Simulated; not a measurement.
Level of theory: DFT PBE, scalar-relativistic, plane waves, PAW. Settings: cutoff 420 eV, Γ-centred meshes no coarser than 0.19 Å⁻¹ for metals and 0.3 Å⁻¹ for insulators (2π included), Gaussian smearing.

Temperature and zero-point effects are left out. The comparison covers the computed candidates alone. The k mesh leaves about 4 meV/atom of noise in metals. Spin–orbit coupling is left out. No run is spin-polarised.

(1) Which is lower for V₃Ir, the BiF3 (D0_3) or the Cu3Au (L1_2) structure, and by how much?

(2) Which is lower for V₃Ir, the Cu3Au (L1_2) or the A15 structure, and by how much?

(3) Which is lower for V₃Ir, the BiF3 (D0_3) or the A15 structure, and by how much?

Results:

(1) The BiF3 (D0_3) structure, by 223 meV/atom. It takes 13.5 Å³/atom against 13.9.

(2) The A15 structure, by 313 meV/atom. It takes 13.7 Å³/atom against 13.9.

(3) The A15 structure, by 90 meV/atom. It takes 13.7 Å³/atom against 13.5.

Time and hardware: 5 of the runs behind this (PBE cell relaxation) took 8.2 to 64 s of wall time each (median 30 s), on 1 to 2 threads of various Arm Neoverse and Intel Xeon processors. The hosts were shared, and the program was a development build.
